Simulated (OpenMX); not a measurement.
TiSe2:

```
Se Ti
1.0
     3.53600    0.00000    0.00000
    -1.76800    3.06227    0.00000
     0.00000    0.00000    6.00400
Se Ti
2 1
Direct
  0.66667 0.33333 0.74480
  0.33333 0.66667 0.25520
  0.00000 0.00000 0.00000
```

Base run:

```yaml
Program: OpenMX 3.8.5
Functional: PBE
Potentials_or_basis: OpenMX 2013 PBE set, Se7.0-s3p2d2f1, Ti7.0-s3p2d2f1, grid cutoff 400 Ry
k_mesh: 9 × 9 × 5
Occupations: fermi-dirac, width 0.05 eV
Spin: no spin polarisation
```

Its results: pressure 0.5 GPa; largest force 0.176 eV/Å.

Task: After a change of settings the same cell gave: pressure -5.5 GPa; largest force 0.124 eV/Å. Which change was it?
A. potentials or basis from OpenMX 2013 PBE set, Se7.0-s3p2d2f1, Ti7.0-s3p2d2f1, grid cutoff 400 Ry to OpenMX 2013 PBE set, Se7.0-s3p2d1, Ti7.0-s2p2d1, grid cutoff 400 Ry
B. potentials or basis from OpenMX 2013 PBE set, Se7.0-s3p2d2f1, Ti7.0-s3p2d2f1, grid cutoff 400 Ry to OpenMX 2013 PBE set, Se7.0-s3p2d2, Ti7.0-s3p2d2, grid cutoff 400 Ry
C. functional from PBE to LDA; potentials or basis from OpenMX 2013 PBE set, Se7.0-s3p2d2f1, Ti7.0-s3p2d2f1, grid cutoff 400 Ry to OpenMX 2013 LDA set, Se7.0-s3p2d2, Ti7.0-s3p2d2, grid cutoff 400 Ry

Result: C.

Caveats: the basis of atomic orbitals isn't converged, which shifts pressures, moduli and gaps; this functional lacks dispersion, which binds the layers, so the pressure and a relaxed spacing across them are unreliable (some runs).

Wall-clock times with 3 atoms in the input: PBE band structure (3 runs), 73 s to 16 min each; LDA band structure, 2 min. They ran on one thread of Arm Neoverse V1 or Intel Xeon at 2.5 GHz (Skylake/Cascade Lake). Launch command: `openmx TiSe2.dat -nt 1 > TiSe2.std`. Each time covers all that its run computed. The hosts were shared with other jobs, which can slow a run.
